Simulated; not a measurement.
# C: equation of state

How stiff is C, and at what volume does the pressure vanish? The cell is scaled evenly, atoms carried along, and solved with LAPW, PAW and all-electron datasets made for the crystal.

Program: an electronic-structure code. Level of theory: DFT r²SCAN, scalar-relativistic. These are calculated values, not measurements.

### Step 1. The structure to begin with

The structure is cubic, space group Fd-3m (No. 227). Conventional cell: a = 3.561 Å, b = 3.561 Å, c = 3.561 Å, α = 90.00°, β = 90.00°, γ = 90.00°. C (site symmetry -43m) is surrounded by 4 C at 1.54 Å.

Structure file:

```
CELL_PARAMETERS angstrom
0.00000 1.78037 1.78037
1.78037 0.00000 1.78037
1.78037 1.78037 0.00000
ATOMIC_POSITIONS crystal
C 0.00000 0.00000 0.00000
C 0.25000 0.25000 0.25000
```

The cell is one relaxed in the Materials Project, used as it stands.

Atoms are numbered in the order of the input: C1, C2.

### Step 2. Volume × 0.9405, LAPW

The input, input.yaml:

```yaml
crystal:
  lattice:
    - [0.0, 1.7443373928, 1.7443373928]
    - [1.7443373928, 0.0, 1.7443373928]
    - [1.7443373928, 1.7443373928, 0.0]
  atoms:
    - { symbol: C, position: [0.0, 0.0, 0.0] }
    - { symbol: C, position: [0.25, 0.25, 0.25] }
kpoints:
  mp_grid: { grid: [14, 14, 14] }
scf:
  occupations: { method: fermi_dirac, width: 0.03 }
hamiltonian:
  xc: r2scan
  pseudopotentials: { kind: all_electron, lapw: { basis_error: 0.0005 } }
output:
  forces: true
  stress: true
  eigenvalues: true
```

Command:

```
$ dft run input.yaml --threads 1 --pin off --max-ram 2048MiB --backend cpu --events-out ev --progress --plain --runs-dir out
```

### Step 3. Volume × 0.9405, PAW

input.yaml, as its differences from that of step 2:

```diff
@@ -14,3 +14,3 @@
   xc: r2scan
-  pseudopotentials: { kind: all_electron, lapw: { basis_error: 0.0005 } }
+  pseudopotentials: { kind: paw }
 output:
@@ -19 +19,6 @@
   eigenvalues: true
+  efg: { contact_densities: true }
+  write_density: true
+  write_potential: true
+  elf: true
+  volumetric_format: npy
```

### Step 4. Volume × 0.9405, crystal datasets

input.yaml, as its differences from that of step 3:

```diff
@@ -14,3 +14,3 @@
   xc: r2scan
-  pseudopotentials: { kind: paw }
+  pseudopotentials: { kind: all_electron, datasets: crystal }
 output:
@@ -20,5 +20 @@
   efg: { contact_densities: true }
-  write_density: true
-  write_potential: true
-  elf: true
-  volumetric_format: npy
```

### Step 5. Volume × 0.97, LAPW

The input, input.yaml:

```yaml
crystal:
  lattice:
    - [0.0, 1.7623877637, 1.7623877637]
    - [1.7623877637, 0.0, 1.7623877637]
    - [1.7623877637, 1.7623877637, 0.0]
  atoms:
    - { symbol: C, position: [0.0, 0.0, 0.0] }
    - { symbol: C, position: [0.25, 0.25, 0.25] }
kpoints:
  mp_grid: { grid: [14, 14, 14] }
scf:
  occupations: { method: fermi_dirac, width: 0.03 }
hamiltonian:
  xc: r2scan
  pseudopotentials: { kind: all_electron, lapw: { basis_error: 0.0005 } }
output:
  forces: true
  stress: true
  eigenvalues: true
```

### Step 6. Volume × 0.97, PAW

input.yaml, as its differences from that of step 5:

```diff
@@ -14,3 +14,3 @@
   xc: r2scan
-  pseudopotentials: { kind: all_electron, lapw: { basis_error: 0.0005 } }
+  pseudopotentials: { kind: paw }
 output:
@@ -19 +19,2 @@
   eigenvalues: true
+  efg: { contact_densities: true }
```

### Step 7. Volume × 1.03, LAPW

The input, input.yaml:

```yaml
crystal:
  lattice:
    - [0.0, 1.798001152, 1.798001152]
    - [1.798001152, 0.0, 1.798001152]
    - [1.798001152, 1.798001152, 0.0]
  atoms:
    - { symbol: C, position: [0.0, 0.0, 0.0] }
    - { symbol: C, position: [0.25, 0.25, 0.25] }
kpoints:
  mp_grid: { grid: [14, 14, 14] }
scf:
  occupations: { method: fermi_dirac, width: 0.03 }
hamiltonian:
  xc: r2scan
  pseudopotentials: { kind: all_electron, lapw: { basis_error: 0.0005 } }
output:
  forces: true
  stress: true
  eigenvalues: true
```

### Step 8. Volume × 1.03, PAW

input.yaml, as its differences from that of step 7:

```diff
@@ -14,3 +14,3 @@
   xc: r2scan
-  pseudopotentials: { kind: all_electron, lapw: { basis_error: 0.0005 } }
+  pseudopotentials: { kind: paw }
 output:
@@ -19 +19,2 @@
   eigenvalues: true
+  efg: { contact_densities: true }
```

### Step 9. Volume × 1.06, LAPW

The input, input.yaml:

```yaml
crystal:
  lattice:
    - [0.0, 1.8152906853, 1.8152906853]
    - [1.8152906853, 0.0, 1.8152906853]
    - [1.8152906853, 1.8152906853, 0.0]
  atoms:
    - { symbol: C, position: [0.0, 0.0, 0.0] }
    - { symbol: C, position: [0.25, 0.25, 0.25] }
kpoints:
  mp_grid: { grid: [14, 14, 14] }
scf:
  occupations: { method: fermi_dirac, width: 0.03 }
hamiltonian:
  xc: r2scan
  pseudopotentials: { kind: all_electron, lapw: { basis_error: 0.0005 } }
output:
  forces: true
  stress: true
  eigenvalues: true
```

### Step 10. Volume × 1.06, PAW

input.yaml, as its differences from that of step 9:

```diff
@@ -14,3 +14,3 @@
   xc: r2scan
-  pseudopotentials: { kind: all_electron, lapw: { basis_error: 0.0005 } }
+  pseudopotentials: { kind: paw }
 output:
@@ -19 +19,2 @@
   eigenvalues: true
+  efg: { contact_densities: true }
```

### Step 11. Volume × 1.06, crystal datasets

input.yaml, as its differences from that of step 10:

```diff
@@ -14,3 +14,3 @@
   xc: r2scan
-  pseudopotentials: { kind: paw }
+  pseudopotentials: { kind: all_electron, datasets: crystal }
 output:
```

(Steps that only read results are left out.)

**Question.** What will these runs give? Wanted: equilibrium volume; bulk modulus (for each run or level that gives them).

As calculated:

| quantity | value |
| --- | --- |
| equilibrium volume (LAPW) | 5.639 Å³/atom |
| bulk modulus (LAPW) | 451 GPa |
| its pressure derivative (LAPW) | 3.7 |
| equilibrium volume (PAW) | 5.641 Å³/atom |
| bulk modulus (PAW) | 451 GPa |
| its pressure derivative (PAW) | 3.7 |

In words: A third-order Birch-Murnaghan fit to the LAPW pressures puts zero pressure at 5.64 Å³/atom, less than 0.1 % from the given cell, with a bulk modulus of 451 GPa. A measured bulk modulus of C is 442 GPa (quoted in “Equation of state of cubic boron nitride at high pressures and temperatures”, 2007, arxiv:cond-mat/0702656); the calculated 451 GPa misses it by +2.0 %. 3 values of this kind are on record (442 to 444.8 GPa); this one was drawn at random among those near their median, those with a stated uncertainty first. The calculation is for a static lattice at 0 K; heat and zero-point motion mostly soften a crystal. PAW's volume lies +0.04 % and its modulus -0.1 % from LAPW's. The gap goes from 4.50 eV at the smallest volume to 4.22 eV at the largest. No thermal or zero-point expansion is included.

The gaps are Kohn-Sham values of a semilocal functional, not quasiparticle or optical gaps. Such gaps usually fall short of the measured ones.

**Sources of the measured values.**

From “Equation of state of cubic boron nitride at high pressures and temperatures”, 2007, arxiv:cond-mat/0702656, for a bulk crystal of C: bulk modulus 442 ± 5 GPa.

Run times: 13 timed runs behind this (inputs of 2 atoms) took 1.8 to 25 s of wall time each (median 6.1 s), on one thread (processor not recorded). The program was a development build.
